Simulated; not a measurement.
# Nb5Ga3: a trial structure relaxed, part 2 of 2

Where does Nb5Ga3 go from the start given, structure reported for this formula (I4/mcm, No. 140)?

DFT PBE, scalar-relativistic, plane waves, PAW. Earlier steps stand in the parts before.

### 4 Relaxing cell and atoms

input.yaml reads:

```yaml
crystal:
  lattice:
    - [-5.2796509771, 5.2796509771, 2.5117673102]
    - [5.2796509771, -5.2796509771, 2.5117673102]
    - [5.2796509771, 5.2796509771, -2.5117673102]
  atoms:
    - { symbol: Nb, position: [0.2332303169, 0.0777571497, 0.3109874666] }
    - { symbol: Nb, position: [0.0777571497, 0.7667696831, 0.8445268328] }
    - { symbol: Nb, position: [0.7667696831, 0.9222428503, 0.6890125334] }
    - { symbol: Nb, position: [0.9222428503, 0.2332303169, 0.1554731672] }
    - { symbol: Nb, position: [0.2667696831, 0.5777571497, 0.8445268328] }
    - { symbol: Nb, position: [0.4222428503, 0.2667696831, 0.6890125334] }
    - { symbol: Nb, position: [0.7332303169, 0.4222428503, 0.1554731672] }
    - { symbol: Nb, position: [0.5777571497, 0.7332303169, 0.3109874666] }
    - { symbol: Nb, position: [0.75, 0.25, 0.5] }
    - { symbol: Nb, position: [0.25, 0.75, 0.5] }
    - { symbol: Ga, position: [0.6660604629, 0.1660604629, 0.8321209259] }
    - { symbol: Ga, position: [0.1660604629, 0.3339395371, 0.5] }
    - { symbol: Ga, position: [0.3339395371, 0.8339395371, 0.1678790741] }
    - { symbol: Ga, position: [0.8339395371, 0.6660604629, 0.5] }
    - { symbol: Ga, position: [0.0, 0.0, 0.0] }
    - { symbol: Ga, position: [0.5, 0.5, 0.0] }
basis:
  ecutwfc: 420
kpoints:
  mp_grid: { grid: [8, 8, 8] }
hamiltonian:
  xc: pbe
scf:
  occupations: { method: gaussian, width: 0.1 }
output:
  forces: true
  stress: true
  eigenvalues: true
relax:
  adjacent_minimum: "off"
  f_tol: 0.01
  max_steps: 80
  cell: { stress_tol: 0.05 }
```

Run with:

```console
> dft run input.yaml --threads 4 --pin off --max-ram 10240MiB --backend cpu --events-out ev --progress --plain --runs-dir out
```

Standard output:

```text
Warning: RAYON_NUM_THREADS=4 ignored (pool sized by the plan → 4); use --threads N
Engine: dft, aarch64-unknown-linux-gnu
Pseudopotentials: kind: paw
Pseudopotential: Nb, paw, valence charge 13, recommended cutoff 420 eV (normal), Nb.paw
Pseudopotential: Ga, paw, valence charge 13, recommended cutoff 420 eV (normal), Ga.paw
Functional definition: PBE
  parameter kappa = 0.804
  parameter beta = 0.06672455060314922
  exchange = pbe_x(kappa = kappa, mu = beta*pi^2/3)
  correlation = pbe_c(beta = beta)
Crystal: 16 atoms, lattice volume = 280.059 Å³
Basis set: ecut = 420 eV, 5497 PW (Γ), exchange–correlation on 108×108×108 points (8 copies of the dense FFT grid, shifted against one another)
Bands: 125, of which v1, the nominal top of the filled ones, is band 104 counted from 1 (103 counted from 0)
Symmetry: 16 space group operations
Space group: I4/mcm (ITA 140), of the structure as read, at distance tolerance 6.5e-5 Å
k-points: 59 of 512
Non-local potential: Nb, projectors of the file, l = 0: 3, l = 1: 2, l = 2: 2, l = 3: 1
Non-local potential: Ga, projectors of the file, l = 0: 2, l = 1: 2, l = 2: 3, l = 3: 1
PAW form: soft (Blöchl's): semilocal exchange-correlation on the pseudo side does not see the compensation charge
PAW one-centre angular grid: Nb, 590 points (default); XC on 64 Gauss nodes
PAW one-centre angular grid: Ga, 590 points (default); XC on 64 Gauss nodes
Initial density: superposition of atomic densities (neutral atoms: chi_scale 0, normalization atom), corrected by the library's trained network
Initial wavefunctions: pseudopotential atomic-orbital guess
Functional: x = pbe(κ = 0.804, μ = 0.2195149727645171), c = pbe(β = 0.06672455060314922)
SCF iter   1: F=—  HF=-68222.459563 eV  |F-HF|=—  |Δ(HF+E_count)|=         —  Δρ=7.52e-3  dr2=3.83e-1  ethr=1.77e-3  ⟨swp⟩=5.7  Hψ=28409  notcnv=0
preconditioner: auto → Kerker (q_TF=auto, 2.596 Å⁻¹)  [metal: Δε(μ)=0.004 eV  Ē_g=9.891 eV  σ=0.100 eV  W_gap=0.02  n_scr=78 (ndim 8)  ℏωp=25.1 eV  f_vac=0.000  D(μ)=11.61/eV (n_scr^D=94)]
SCF iter   2: F=—  HF=-68222.420493 eV  |F-HF|=—  |Δ(HF+E_count)|=   3.91e-2  Δρ=3.95e-3  dr2=1.14e-1  ethr=1.84e-4  ⟨swp⟩=1.0  Hψ=8496  notcnv=0
SCF iter   3: F=—  HF=-68222.405584 eV  |F-HF|=—  |Δ(HF+E_count)|=   1.49e-2  Δρ=8.42e-4  dr2=3.17e-3  ethr=5.50e-5  ⟨swp⟩=2.0  Hψ=7965  notcnv=0
SCF iter   4: F=—  HF=-68222.404567 eV  |F-HF|=—  |Δ(HF+E_count)|=   1.02e-3  Δρ=4.32e-4  dr2=5.10e-4  ethr=1.52e-6  ⟨swp⟩=2.0  Hψ=10399  notcnv=0
SCF iter   5: F=—  HF=-68222.404287 eV  |F-HF|=—  |Δ(HF+E_count)|=   2.80e-4  Δρ=1.22e-4  dr2=6.20e-5  ethr=2.45e-7  ⟨swp⟩=2.0  Hψ=10308  notcnv=0
SCF iter   6: F=—  HF=-68222.403887 eV  |F-HF|=—  |Δ(HF+E_count)|=   4.00e-4  Δρ=2.24e-5  dr2=2.44e-6  ethr=2.98e-8  ⟨swp⟩=2.0  Hψ=10567  notcnv=0
SCF iter   7: F=—  HF=-68222.403886 eV  |F-HF|=—  |Δ(HF+E_count)|=   3.24e-7  Δρ=1.09e-5  dr2=2.76e-7  ethr=1.17e-9  ⟨swp⟩=2.0  Hψ=10423  notcnv=0
SCF iter   8: F=-68222.403886 eV  HF=-68222.403886 eV  |F-HF|=5.19e-8  |Δ(HF+E_count)|=   1.98e-7  Δρ=3.40e-6  dr2=4.41e-8  ethr=4.81e-11  ⟨swp⟩=8.8  Hψ=28616  notcnv=0
SCF 1 converged in 8 iterations: F = -68222.403886 eV  dr2 = 4.41e-8
relax step   1: F+E_penalty+E_count = -68222.40388598 eV  Δ(F+E_penalty+E_count) = +0.000e0 eV  max|allowed force component| = 5.432e-2 eV/Å  Δτ_max = 0.0000 Å  P = +0.240 GPa  Ω = 280.059 Å³  (8 SCF iters, dr2 threshold 1.00e-7 eV, accepted)
[... 12 lines left out ...]
relax step   2: F+E_penalty+E_count = -68222.40196238 eV  Δ(F+E_penalty+E_count) = +1.924e-3 eV  max|allowed force component| = 5.660e-2 eV/Å  Δτ_max = 0.0096 Å  P = -0.630 GPa  Ω = 281.564 Å³  energy of the carried Pulay correction = -3.816e-4 eV  (6 SCF iters, dr2 threshold 8.61e-7 eV, rejected (line search))
[... 13 lines left out ...]
relax step   3: F+E_penalty+E_count = -68222.40577908 eV  Δ(F+E_penalty+E_count) = -1.893e-3 eV  max|allowed force component| = 5.862e-3 eV/Å  Δτ_max = 0.0048 Å  P = +0.013 GPa  Ω = 280.437 Å³  energy of the carried Pulay correction = -9.612e-5 eV  (9 SCF iters, accepted)
[... 16 lines left out ...]
relax step   4: F+E_penalty+E_count = -68222.40587604 eV  Δ(F+E_penalty+E_count) = -9.695e-5 eV  max|allowed force component| = 5.859e-3 eV/Å  Δτ_max = 0.0000 Å  P = +0.013 GPa  Ω = 280.437 Å³  stress off target by 3.30e-2 GPa  SCF on the basis re-selected at this cell (its energy is not comparable with the rows above)  (8 SCF iters)
basis re-selected at this cell: Δ(F+E_penalty+E_count) = -9.695e-5 eV, ΔP = -0.000 GPa vs the last step (what re-selecting the basis moved, of the pressure what is left beyond the Pulay correction that the steps carried, after the strain that the cell walked since its last selection, with what the two solves' SCF thresholds leave and, on support functions, any second-order correction that the steps lacked; it is no measure of the basis error at this ecutwfc). This SCF's stress stands 3.30e-2 GPa from its target on what of the cell is left free (relax.cell.stress_tol is 5.00e-2 GPa) and its largest allowed force component is 5.86e-3 eV/Å (relax.f_tol is 1.00e-2 eV/Å): within both
SCF converged after 8 iterations
Free energy (F): -68222.405876 eV
Harris-Foulkes:  -68222.405876 eV  (|F-HF|=2.91e-11)
Internal energy: -68222.340892 eV  (E = F + TS)
E sigma→0 (E₀):  -68222.373384 eV
Entropy (-TS):   -0.064984 eV (-4.062 meV/atom)
Fermi energy:    15.419397 eV
--- Per-component energies (eV) ---
  E_band       = -761.992314
  E_kinetic    = 4635.181895
  E_local      = -17417.165516  (includes V_loc(G=0)·N_el)
  E_nonlocal   = 3730.793810
  E_hartree    = 7139.232036
  E_xc         = -2174.143251
  E_vxc        = -2482.710700  (∫ρ·V_xc dr)
  E_paw        = -42646.610320  (= ΣΔE_a)
  E_vpaw       = -3506.555246  (= ΣTr[D̂ρ^β])
  E_aug_tail   = -0.000631  (compensation charges beyond the density's cutoff)
  E_ewald      = -21489.628915
  E_smearing   = -0.064984  (= −TS)
  E_closure    = -0.000000  (closes the sum)
  Σ components = -68222.405876   (vs F -68222.405876, Δ=0.00e0)
--- Forces (eV/Å), atoms counted from 1 ---
  atom   1  Nb     0.00585867    -0.00173238    -0.00000000
  atom   2  Nb     0.00173238     0.00585867    -0.00000000
  atom   3  Nb    -0.00585867     0.00173238     0.00000000
  atom   4  Nb    -0.00173238    -0.00585867     0.00000000
  atom   5  Nb     0.00585867     0.00173238     0.00000000
  atom   6  Nb     0.00173238    -0.00585867    -0.00000000
  atom   7  Nb    -0.00585867    -0.00173238    -0.00000000
  atom   8  Nb    -0.00173238     0.00585867     0.00000000
  atom   9  Nb     0.00000000     0.00000000    -0.00000000
  atom  10  Nb    -0.00000000     0.00000000     0.00000000
  atom  11  Ga     0.00106703     0.00106703     0.00000000
  atom  12  Ga    -0.00106703     0.00106703     0.00000000
  atom  13  Ga    -0.00106703    -0.00106703     0.00000000
  atom  14  Ga     0.00106703    -0.00106703    -0.00000000
  atom  15  Ga     0.00000000    -0.00000000     0.00000000
  atom  16  Ga     0.00000000    -0.00000000     0.00000000
  max |Σ_I F_I| component: 7.59e-18 eV/Å
--- Stress (GPa, compression-positive) ---
        0.033001      -0.000000       0.000000
       -0.000000       0.033001      -0.000000
        0.000000      -0.000000      -0.025912
  P = ⅓ Tr σ = 0.0134 GPa (0.134 kbar)
--- Band table (eV; the first three rows and the last of 59) ---
  k-point 0: bands = ["-39.3060", "-39.2518", "-39.2518", "-39.2486", "-39.2178", "-39.2068", "-39.1767", "-39.1767", "-39.1525", "-38.8693", "-16.5451", "-15.6404", "-15.6304", "-15.6304", "-15.5124", "-15.4953", "-15.4953", "-15.4661", "-15.4605", "-15.4605", "-15.4411", "-15.4100", "-15.3872", "-15.3679", "-15.3237", "-15.3237", "-15.2491", "-15.1928", "-15.1928", "-15.0934", "-15.0596", "-15.0596", "-15.0432", "-15.0263", "-15.0263", "-15.0263", "-15.0209", "-14.9785", "-14.9785", "-14.0076", "0.5342", "0.8058", "0.8058", "0.9195", "0.9242", "1.0073", "1.0190", "1.1538", "1.1538", "1.2217", "1.3022", "1.3022", "1.3161", "1.3187", "1.3206", "1.3206", "1.3243", "1.3323", "1.3323", "1.3479", "1.3490", "1.3575", "1.3595", "1.3596", "1.3643", "1.3678", "1.3678", "1.3697", "1.3697", "1.3727", "6.3519", "7.8813", "8.6635", "9.0621", "9.0621", "11.3630", "11.3630", "11.3870", "11.8712", "12.0063", "12.5910", "12.5910", "12.6024", "12.6728", "12.7464", "12.8422", "12.8422", "13.0978", "13.4261", "13.4637", "13.4637", "13.7967", "13.8571", "14.0005", "14.0005", "14.0467", "14.3369", "14.3524", "14.3524", "14.6886", "14.9541", "14.9668", "15.4142", "15.4142", "15.6731", "15.6731", "15.7613", "16.4988", "16.4988", "16.6856", "17.0911", "17.1303", "17.4721", "17.4721", "17.5088", "17.7689", "17.8330", "17.8330", "18.1895", "18.2512", "18.4514", "18.4824", "18.4824", "18.6454", "18.7863"]
[... 3 lines left out ...]
--- Relaxed structure (3 steps of the walk, 2 accepted, 1 SCFs on fresh bases) ---
  F+E_penalty+E_count = -68222.40587604 eV   max|allowed force component| = 5.859e-3 eV/Å   (the final SCF, on the basis selected at the relaxed cell)
  cell:  # Å, volume = 280.4374 Å³
    - [-5.278862112551544, 5.278862112551544, 2.515911279790577]
    - [5.278862112551544, -5.278862112551544, 2.515911279790577]
    - [5.278862112551544, 5.278862112551544, -2.515911279790577]
  atoms:
    - { symbol: Nb, position: [0.23283059853327717, 0.07753956914966531, 0.31037016768294245] }
    - { symbol: Nb, position: [0.07753956914966523, 0.7671694014667227, 0.8447089706163879] }
    - { symbol: Nb, position: [0.7671694014667227, 0.9224604308503344, 0.6896298323170574] }
    - { symbol: Nb, position: [0.9224604308503346, 0.23283059853327714, 0.15529102938361178] }
    - { symbol: Nb, position: [0.2671694014667228, 0.5775395691496652, 0.8447089706163879] }
    - { symbol: Nb, position: [0.42246043085033463, 0.26716940146672286, 0.6896298323170575] }
    - { symbol: Nb, position: [0.732830598533277, 0.42246043085033474, 0.15529102938361183] }
    - { symbol: Nb, position: [0.5775395691496653, 0.732830598533277, 0.3103701676829424] }
    - { symbol: Nb, position: [0.7499999999999999, 0.25000000000000006, 0.49999999999999994] }
    - { symbol: Nb, position: [0.25000000000000006, 0.7499999999999999, 0.49999999999999994] }
    - { symbol: Ga, position: [0.6660131892007033, 0.16601318920070332, 0.8320263784014066] }
    - { symbol: Ga, position: [0.16601318920070335, 0.33398681079929665, 0.5] }
    - { symbol: Ga, position: [0.3339868107992966, 0.8339868107992967, 0.16797362159859325] }
    - { symbol: Ga, position: [0.8339868107992967, 0.6660131892007034, 0.5] }
    - { symbol: Ga, position: [-1.3476414989924734e-20, -5.133872377114145e-21, -1.8610287367038882e-20] }
    - { symbol: Ga, position: [0.5, 0.5, -1.861028736703887e-20] }
```

Run time: 3.4 min. Hardware: 4 threads of Arm Neoverse V1, shared host; peak memory 2 GiB.

Relaxation path:

| step | energy from step 1 (eV/cell) | largest force component (eV/Å) | pressure (GPa) | volume (Å³) |
| --- | --- | --- | --- | --- |
| 1 | 0.0000 | 0.0543 | 0.24 | 280.06 |
| 2 | 0.0019 | 0.0566 | -0.63 | 281.56 |
| 3 | -0.0019 | 0.0059 | 0.01 | 280.44 |
| 4 | -0.0020 | 0.0059 | 0.01 | 280.44 |

Step 1 is the start. Step 4 repeats the geometry before it on a plane-wave basis chosen anew for that cell, so its energy need not be comparable with the rows above. Step 2 was tried and not accepted.

Lengths and angles in the start's conventional setting:

|  | before | after | change |
| --- | --- | --- | --- |
| a (Å) | 10.559 | 10.558 | 0.0 % |
| b (Å) | 10.559 | 10.558 | 0.0 % |
| c (Å) | 5.024 | 5.032 | +0.2 % |
| volume (Å³/atom) | 17.50 | 17.53 | +0.1 % |
| shortest distance (Å) | 2.512 | 2.516 | +0.2 % |
| space group (0.01 Å) | I4/mcm | I4/mcm | same |

Forces and stress were held to the start's 16 operations: a distortion of lower symmetry was not tested.

### 5 Results

This closing draws on all 2 parts. Changes of volume or cell count from the first structure of part 1.

Formation energies count from the elements, computed with the same settings in runs not shown here.

```
                          quantity                                                                        value
               cell (conventional)  a = 10.558 Å, b = 10.558 Å, c = 5.032 Å, α = 90.00°, β = 90.00°, γ = 90.00°
                       space group                                                             I4/mcm (No. 140)
                            volume                                                                17.53 Å³/atom
                   gap on the mesh                                                                 none (metal)
formation energy from the elements                                                               -0.088 eV/atom
```

**Reading.** The space group stayed I4/mcm, and from the first guess the volume went from 16.78 to 17.53 Å³/atom. With -0.09 eV/atom it lies under the elements, which doesn't yet make it stable against other compounds of them.
